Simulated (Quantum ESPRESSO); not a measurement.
# CuO (Tenorite) (Cc) in Quantum ESPRESSO: band structure with PBEsol

Aim: the band structure of CuO (Tenorite) with PBEsol.

Everything below comes from runs of Quantum ESPRESSO 7.5. Logs are shortened: lines on timing, memory, paths and dates and some standing lists are left out, and cuts for length are marked.

## 1. The structure

Symmetry: Cc, No. 9, monoclinic system. The conventional cell has a = 4.689 Å, b = 3.427 Å, c = 5.132 Å, α = 90.00°, β = 99.65°, γ = 90.00°. Around Cu (site symmetry 1) lie 4 O at 1.91 to 2.02 Å. Around O (site symmetry 1) lie 4 Cu at 1.91 to 2.02 Å.

## 2. Band structure, PBEsol

pw.in

```
&CONTROL
  calculation = 'scf'
  prefix = 'pwscf'
  outdir = './tmp'
  pseudo_dir = './pseudo'
  tprnfor = .true.
  tstress = .true.
  disk_io = 'low'
/
&SYSTEM
  ibrav = 0
  celldm(1) = 8
  nat = 4
  ntyp = 2
  ecutwfc = 56
  ecutrho = 448
  nbnd = 34
  occupations = 'smearing'
  smearing = 'fd'
  degauss = 0.00367493
/
&ELECTRONS
  conv_thr = 8d-10
  electron_maxstep = 120
  mixing_beta = 0.5
/
ATOMIC_SPECIES
Cu    63.5460 cu_pbesol_v1.2.uspp.F.UPF
O     15.9990 o_pbesol_v1.2.uspp.F.UPF
CELL_PARAMETERS alat
  0.5538432947630  -0.4047320927417   0.0000000000000
  0.5538432947630   0.4047320927417   0.0000000000000
 -0.2032765058352   0.0000000000000   1.1951186408959
ATOMIC_POSITIONS crystal
Cu     0.4968000000    0.0032000000    0.5000000000
Cu     0.0032000000    0.4968000000    0.0000000000
O      0.4056000000    0.5714000000    0.7537000000
O      0.5714000000    0.4056000000    0.2537000000
K_POINTS automatic
10 10 5 0 0 0
```

pp_density.in

```
&INPUTPP
  prefix = 'pwscf'
  outdir = './tmp'
  filplot = 'density.dat'
  plot_num = 0
/
&PLOT
  nfile = 1
  filepp(1) = 'density.dat'
  iflag = 3
  output_format = 6
  fileout = 'density.cube'
/
```

pp_potential.in

```
&INPUTPP
  prefix = 'pwscf'
  outdir = './tmp'
  filplot = 'potential.dat'
  plot_num = 11
/
&PLOT
  nfile = 1
  filepp(1) = 'potential.dat'
  iflag = 3
  output_format = 6
  fileout = 'potential.cube'
/
```

bands.in

```
&CONTROL
  calculation = 'bands'
  prefix = 'pwscf'
  outdir = './tmp'
  pseudo_dir = './pseudo'
  disk_io = 'low'
  verbosity = 'high'
/
&SYSTEM
  ibrav = 0
  celldm(1) = 8
  nat = 4
  ntyp = 2
  ecutwfc = 56
  ecutrho = 448
  nbnd = 34
  occupations = 'smearing'
  smearing = 'fd'
  degauss = 0.00367493
/
&ELECTRONS
  conv_thr = 1d-08
  electron_maxstep = 120
  mixing_beta = 0.5
  diago_full_acc = .true.
  startingwfc = 'random'
/
ATOMIC_SPECIES
Cu    63.5460 cu_pbesol_v1.2.uspp.F.UPF
O     15.9990 o_pbesol_v1.2.uspp.F.UPF
CELL_PARAMETERS alat
  0.5538432947630  -0.4047320927417   0.0000000000000
  0.5538432947630   0.4047320927417   0.0000000000000
 -0.2032765058352   0.0000000000000   1.1951186408959
ATOMIC_POSITIONS crystal
Cu     0.4968000000    0.0032000000    0.5000000000
Cu     0.0032000000    0.4968000000    0.0000000000
O      0.4056000000    0.5714000000    0.7537000000
O      0.5714000000    0.4056000000    0.2537000000
K_POINTS crystal
60
 0.0000000000  0.0000000000  0.0000000000 1
-0.0625000000 -0.0625000000  0.0000000000 1
-0.1250000000 -0.1250000000  0.0000000000 1
-0.1875000000 -0.1875000000  0.0000000000 1
-0.2500000000 -0.2500000000  0.0000000000 1
-0.3125000000 -0.3125000000  0.0000000000 1
-0.3750000000 -0.3750000000  0.0000000000 1
-0.4375000000 -0.4375000000  0.0000000000 1
-0.5000000000 -0.5000000000  0.0000000000 1
-0.5124731437 -0.5124731437  0.1628207747 1
-0.5249462874 -0.5249462874  0.3256415493 1
-0.5000000000 -0.5000000000  0.5000000000 1
-0.5668390452 -0.4331609548  0.5000000000 1
-0.6336780905 -0.3663219095  0.5000000000 1
-0.3663219095  0.3663219095  0.5000000000 1
-0.3205316708  0.3205316708  0.5000000000 1
-0.2747414321  0.2747414321  0.5000000000 1
-0.2289511934  0.2289511934  0.5000000000 1
-0.1831609548  0.1831609548  0.5000000000 1
-0.1373707161  0.1373707161  0.5000000000 1
-0.0915804774  0.0915804774  0.5000000000 1
-0.0457902387  0.0457902387  0.5000000000 1
 0.0000000000  0.0000000000  0.5000000000 1
-0.0593817141 -0.0593817141  0.5217948063 1
-0.1187634282 -0.1187634282  0.5435896127 1
-0.1781451422 -0.1781451422  0.5653844190 1
-0.2375268563 -0.2375268563  0.5871792253 1
-0.2969085704 -0.2969085704  0.6089740317 1
-0.3562902845 -0.3562902845  0.6307688380 1
-0.4156719985 -0.4156719985  0.6525636443 1
-0.4750537126 -0.4750537126  0.6743584507 1
-0.5000000000 -0.5000000000  0.0000000000 1
-0.5563157068 -0.4436842932  0.0000000000 1
-0.6126314136 -0.3873685864  0.0000000000 1
-0.3873685864  0.3873685864  0.0000000000 1
-0.3443276323  0.3443276323  0.0000000000 1
-0.3012866783  0.3012866783  0.0000000000 1
-0.2582457243  0.2582457243  0.0000000000 1
-0.2152047702  0.2152047702  0.0000000000 1
-0.1721638162  0.1721638162  0.0000000000 1
-0.1291228621  0.1291228621  0.0000000000 1
-0.0860819081  0.0860819081  0.0000000000 1
-0.0430409540  0.0430409540  0.0000000000 1
 0.0000000000  0.0000000000  0.0000000000 1
-0.0714285714  0.0000000000  0.0000000000 1
-0.1428571429  0.0000000000  0.0000000000 1
-0.2142857143  0.0000000000  0.0000000000 1
-0.2857142857  0.0000000000  0.0000000000 1
-0.3571428571  0.0000000000  0.0000000000 1
-0.4285714286  0.0000000000  0.0000000000 1
-0.5000000000  0.0000000000  0.0000000000 1
-0.5000000000  0.0000000000  0.5000000000 1
-0.4375000000  0.0000000000  0.4375000000 1
-0.3750000000  0.0000000000  0.3750000000 1
-0.3125000000  0.0000000000  0.3125000000 1
-0.2500000000  0.0000000000  0.2500000000 1
-0.1875000000  0.0000000000  0.1875000000 1
-0.1250000000  0.0000000000  0.1250000000 1
-0.0625000000  0.0000000000  0.0625000000 1
 0.0000000000  0.0000000000  0.0000000000 1
```

Potentials or basis: GBRV 1.5 PBEsol.

On the command line:

```bash
> OMP_NUM_THREADS=1 pw.x -in pw.in > pw.out
> OMP_NUM_THREADS=1 pp.x -in pp_density.in > pp_density.out
> OMP_NUM_THREADS=1 pp.x -in pp_potential.in > pp_potential.out
> OMP_NUM_THREADS=1 pw.x -in bands.in > bands.out
```

pw.out:

```text
This program is part of the open-source Quantum ESPRESSO suite
     for quantum simulation of materials; please cite
[... 9 lines left out ...]
     --------------------
     sticks:   dense  smooth     PW     G-vecs:    dense   smooth      PW
     Sum        1021     515    163                43921    15487    2747

     Using Slab Decomposition

     bravais-lattice index     =            0
     lattice parameter (alat)  =       8.0000  a.u.
     unit-cell volume          =     274.3251 (a.u.)^3
     number of atoms/cell      =            4
     number of atomic types    =            2
     number of electrons       =        50.00
     number of Kohn-Sham states=           34
     kinetic-energy cutoff     =      56.0000  Ry
     charge density cutoff     =     448.0000  Ry
     scf convergence threshold =      8.0E-10
     mixing beta               =       0.5000
     number of iterations used =            8  plain     mixing
     Exchange-correlation= SLA  PW   PSX  PSC
                           (   1   4  10   8   0   0   0)

     celldm(1)=   8.000000  celldm(2)=   0.000000  celldm(3)=   0.000000
     celldm(4)=   0.000000  celldm(5)=   0.000000  celldm(6)=   0.000000

     crystal axes: (cart. coord. in units of alat)
               a(1) = (   0.553843  -0.404732   0.000000 )
               a(2) = (   0.553843   0.404732   0.000000 )
               a(3) = (  -0.203277   0.000000   1.195119 )

     reciprocal axes: (cart. coord. in units 2 pi/alat)
               b(1) = (  0.902782 -1.235385  0.153553 )
               b(2) = (  0.902782  1.235385  0.153553 )
               b(3) = ( -0.000000  0.000000  0.836737 )

     PseudoPot. # 1 for Cu read from file:
     cu_pbesol_v1.2.uspp.F.UPF
     Pseudo is Ultrasoft + core correction, Zval = 19.0
     Generated by new atomic code, or converted to UPF format
     Using radial grid of  867 points,  6 beta functions with:
                l(1) =   0
                l(2) =   0
                l(3) =   1
                l(4) =   1
                l(5) =   2
                l(6) =   2
     Q(r) pseudized with  8 coefficients,  rinner =    1.150   1.150   1.150
                                                       1.150   1.150

     PseudoPot. # 2 for O  read from file:
     o_pbesol_v1.2.uspp.F.UPF
     Pseudo is Ultrasoft + core correction, Zval =  6.0
     Generated by new atomic code, or converted to UPF format
     Using radial grid of  737 points,  5 beta functions with:
                l(1) =   0
                l(2) =   0
                l(3) =   1
                l(4) =   1
                l(5) =   2
     Q(r) pseudized with  8 coefficients,  rinner =    0.900   0.900   0.900
                                                       0.900   0.900

     atomic species   valence    mass     pseudopotential
     Cu               19.00    63.54600     Cu( 1.00)
     O                 6.00    15.99900     O ( 1.00)

      2 Sym. Ops. (no inversion) found ( 1 have fractional translation)

   Cartesian axes

     site n.     atom                  positions (alat units)
         1        Cu     tau(   1) = (   0.1752834  -0.1997758   0.5975593  )
         2        Cu     tau(   2) = (   0.2769216   0.1997758   0.0000000  )
         3        O      tau(   3) = (   0.3878954   0.0671046   0.9007609  )
         4        O      tau(   4) = (   0.4895336  -0.0671046   0.3032016  )

     number of k points=   141  Fermi-Dirac smearing, width (Ry)=  0.0037

     Number of k-points >= 100: set verbosity='high' to print them.

     Dense  grid:    43921 G-vectors     FFT dimensions: (  40,  40,  72)

     Smooth grid:    15487 G-vectors     FFT dimensions: (  27,  27,  48)

     Check: negative core charge=   -0.000002

     Initial potential from superposition of free atoms

     starting charge      48.0000, renormalised to      50.0000
     Starting wfcs are   34 randomized atomic wfcs

     Self-consistent Calculation

     iteration #  1     ecut=    56.00 Ry     beta= 0.50
     Davidson diagonalization with overlap
     ethr =  1.00E-02,  avg # of iterations =  4.3

     total energy              =    -868.80441223 Ry
     estimated scf accuracy    <       4.78963432 Ry

     iteration #  2     ecut=    56.00 Ry     beta= 0.50
     Davidson diagonalization with overlap
     ethr =  9.58E-03,  avg # of iterations =  3.0

     total energy              =    -870.41850132 Ry
     estimated scf accuracy    <       8.83343990 Ry

     iteration #  3     ecut=    56.00 Ry     beta= 0.50
     Davidson diagonalization with overlap
     ethr =  9.58E-03,  avg # of iterations =  2.0

     total energy              =    -871.32083331 Ry
     estimated scf accuracy    <       0.28436939 Ry

     iteration #  4     ecut=    56.00 Ry     beta= 0.50
     Davidson diagonalization with overlap
     ethr =  5.69E-04,  avg # of iterations =  2.1

     total energy              =    -871.34869087 Ry
     estimated scf accuracy    <       0.02620270 Ry

     iteration #  5     ecut=    56.00 Ry     beta= 0.50
     Davidson diagonalization with overlap
     ethr =  5.24E-05,  avg # of iterations =  3.3

     total energy              =    -871.35428605 Ry
     estimated scf accuracy    <       0.00377846 Ry

     iteration #  6     ecut=    56.00 Ry     beta= 0.50
     Davidson diagonalization with overlap
     ethr =  7.56E-06,  avg # of iterations =  2.9

     total energy              =    -871.35475107 Ry
     estimated scf accuracy    <       0.00020597 Ry

     iteration #  7     ecut=    56.00 Ry     beta= 0.50
     Davidson diagonalization with overlap
     ethr =  4.12E-07,  avg # of iterations =  2.6

     total energy              =    -871.35471094 Ry
     estimated scf accuracy    <       0.00015750 Ry

     iteration #  8     ecut=    56.00 Ry     beta= 0.50
     Davidson diagonalization with overlap
     ethr =  3.15E-07,  avg # of iterations =  2.0

     total energy              =    -871.35474887 Ry
     estimated scf accuracy    <       0.00002363 Ry

     iteration #  9     ecut=    56.00 Ry     beta= 0.50
     Davidson diagonalization with overlap
     ethr =  4.73E-08,  avg # of iterations =  1.2

     total energy              =    -871.35475083 Ry
     estimated scf accuracy    <       0.00000121 Ry

     iteration # 10     ecut=    56.00 Ry     beta= 0.50
     Davidson diagonalization with overlap
     ethr =  2.42E-09,  avg # of iterations =  2.0

     total energy              =    -871.35475097 Ry
     estimated scf accuracy    <       0.00000007 Ry

     iteration # 11     ecut=    56.00 Ry     beta= 0.50
     Davidson diagonalization with overlap
     ethr =  1.46E-10,  avg # of iterations =  2.0

     total energy              =    -871.35475098 Ry
     estimated scf accuracy    <       0.00000002 Ry

     iteration # 12     ecut=    56.00 Ry     beta= 0.50
     Davidson diagonalization with overlap
     ethr =  3.62E-11,  avg # of iterations =  1.0

     End of self-consistent calculation

     Number of k-points >= 100: set verbosity='high' to print the bands.

     the Fermi energy is    11.6591 ev

!    total energy              =    -871.35475099 Ry
     estimated scf accuracy    <          3.0E-10 Ry
     smearing contrib. (-TS)   =      -0.00139610 Ry
     internal energy E=F+TS    =    -871.35335488 Ry

     The total energy is F=E-TS. E is the sum of the following terms:
     one-electron contribution =    -620.75134588 Ry
     hartree contribution      =     337.02957301 Ry
     xc contribution           =     -91.01319470 Ry
     ewald contribution        =    -496.61838731 Ry

     convergence has been achieved in  12 iterations

     Forces acting on atoms (cartesian axes, Ry/au):

     atom    1 type  1   force =    -0.02395027   -0.01294177    0.00919453
     atom    2 type  1   force =    -0.02395027    0.01294177    0.00919453
     atom    3 type  2   force =     0.02395027   -0.01488994   -0.00919453
     atom    4 type  2   force =     0.02395027    0.01488994   -0.00919453

     Total force =     0.058404     Total SCF correction =     0.000004

     Computing stress (Cartesian axis) and pressure

          total   stress  (Ry/bohr**3)                   (kbar)     P=      -22.03
  -0.00017816  -0.00000000  -0.00008799          -26.21       -0.00      -12.94
   0.00000000  -0.00001905   0.00000000            0.00       -2.80        0.00
  -0.00008799  -0.00000000  -0.00025210          -12.94       -0.00      -37.09

=------------------------------------------------------------------------------=
   JOB DONE.
=------------------------------------------------------------------------------=
```

Run time: 4.3 min. Hardware: 1 thread of Arm Neoverse V1, shared host; peak memory 0.32 GiB.

Results:

| Quantity | Value |
| --- | --- |
| Free energy | -11855.3853 eV |
| Pressure | -2.2 GPa |
| Largest force | 0.763 eV/Å |
| Band gap on the k mesh | none (metal or under the smearing width) |

Forces on the atoms (eV/Å):
```
Cu  -0.616 -0.333  0.236
Cu  -0.616  0.333  0.236
O    0.616 -0.383 -0.236
O    0.616  0.383 -0.236
```

Levels at the corners of the path, in eV from the Fermi level:
| point | band 21 | band 22 | band 23 | band 24 | band 25 | band 26 | band 27 | band 28 | band 29 | band 30 |
| --- | --- | --- | --- | --- | --- | --- | --- | --- | --- | --- |
| Γ | -2.36 | -2.25 | -2.16 | -1.68 | 0.21 | 0.93 | 1.59 | 5.82 | 8.02 | 13.12 |
| Y | -2.16 | -2.15 | -1.65 | -1.24 | -0.67 | 1.08 | 3.16 | 6.86 | 8.36 | 9.84 |
| F | -1.94 | -1.87 | -1.35 | -1.34 | -0.66 | 0.20 | 4.06 | 5.97 | 8.52 | 9.34 |
| L | -1.69 | -1.69 | -1.32 | -1.32 | -0.40 | -0.40 | 5.03 | 5.03 | 8.83 | 8.83 |
| I | -1.83 | -1.83 | -1.51 | -1.51 | -0.28 | -0.28 | 5.69 | 5.69 | 8.92 | 8.92 |
| I1 | -1.83 | -1.83 | -1.51 | -1.51 | -0.28 | -0.28 | 5.69 | 5.69 | 8.92 | 8.92 |
| Z | -2.27 | -2.27 | -1.51 | -1.51 | 0.25 | 0.25 | 3.80 | 3.80 | 11.48 | 11.48 |
| F1 | -1.94 | -1.87 | -1.35 | -1.34 | -0.66 | 0.20 | 4.06 | 5.97 | 8.52 | 9.34 |
| Y | -2.16 | -2.15 | -1.65 | -1.24 | -0.67 | 1.08 | 3.16 | 6.86 | 8.36 | 9.84 |
| X1 | -2.09 | -2.03 | -1.42 | -1.34 | -1.31 | 0.90 | 4.70 | 7.01 | 7.50 | 9.68 |
| X | -2.09 | -2.03 | -1.42 | -1.34 | -1.31 | 0.90 | 4.70 | 7.01 | 7.50 | 9.68 |
| Γ | -2.36 | -2.25 | -2.16 | -1.68 | 0.21 | 0.93 | 1.59 | 5.82 | 8.02 | 13.12 |
| N | -2.08 | -1.62 | -1.52 | -1.42 | -0.03 | 0.29 | 4.70 | 6.12 | 6.81 | 10.91 |
| M | -2.23 | -2.18 | -1.74 | -1.63 | -0.09 | 0.74 | 4.95 | 6.38 | 7.88 | 8.38 |
| Γ | -2.36 | -2.25 | -2.16 | -1.68 | 0.21 | 0.93 | 1.59 | 5.82 | 8.02 | 13.12 |

Caveat: the run has no spin polarisation; semilocal functionals often make such compounds metallic where correlation or magnetic order opens a gap, which also shifts bond lengths. With open d or f shells a metallic result of PBEsol can be an artefact of self-interaction; +U or a hybrid may open a gap.
